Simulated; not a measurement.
**MgTe under changes of volume**

One of the cells (26.262 Å³/atom); the others are scaled copies at fixed shape and fractional positions:

```
Te Mg
1.0
     0.00000    2.97240    2.97240
     2.97240    0.00000    2.97240
     2.97240    2.97240    0.00000
Te Mg
1 1
Direct
  0.50000 0.50000 0.50000
  0.00000 0.00000 0.00000
```

The cell comes from a database or a generator and needn't be the stable form of this composition.

```yaml
Program: an electronic-structure code
Functional: PBE
Potentials_or_basis: all-electron LAPW, scalar-relativistic
Cutoff: 184 eV (chosen from the basis error)
Basis_error_allowed: 0.0005 eV/atom
k_mesh: 8 × 8 × 8
Occupations: fermi-dirac, width 0.05 eV
Spin: no spin polarisation
```

| volume (Å³/atom) | energy over the lowest point (meV/atom) | pressure (GPa) | gap on the mesh (eV) |
| --- | --- | --- | --- |
| 24.686 | ? | ? | ? |
| 25.211 | 12.52 | 2.9 | 0.48 |
| 25.736 | 4.88 | 1.8 | 0.46 |
| 26.262 | 0.83 | 0.7 | 0.45 |
| 26.787 | 0.00 | -0.2 | 0.44 |
| 27.312 | 2.08 | -1.0 | 0.43 |
| 27.837 | 6.79 | -1.8 | 0.42 |

Problem. What does the run at 24.686 Å³/atom give?

Solution. Energy over the lowest point 24.13 meV/atom; pressure 4.2 GPa; gap on the mesh 0.49 eV.

Worked out: A Birch-Murnaghan fit of order 3 (a polynomial in V^(-2/3)) to the other rows has its minimum at 26.67 Å³/atom with B0 = V·E''(V) = 46 GPa and B' = 4.2. It gives 24.12 meV/atom at 24.686 Å³/atom, against the run's 24.13, and -dE/dV = 4.2 GPa, against 4.2. A straight line through the other rows of the gap, of slope -0.578 eV per unit of ln V, extrapolates to 0.49 eV, against the run's 0.49.

Energies are extrapolated to zero smearing.

Caveats: spin-orbit coupling is left out, which moves the levels of the heavy elements.

A mesh can miss the band edges.

Cost: 7 timed runs behind this (PBE single point; inputs of 2 atoms) took 4 to 4.3 s of wall time each (median 4.3 s), on one thread of Arm Neoverse V2. Launch command: `dft run input.yaml --threads 1 --pin off --max-ram 3072MiB --backend cpu --events-out ev --progress --plain --runs-dir out`. The hosts were shared, and the program was a development build.
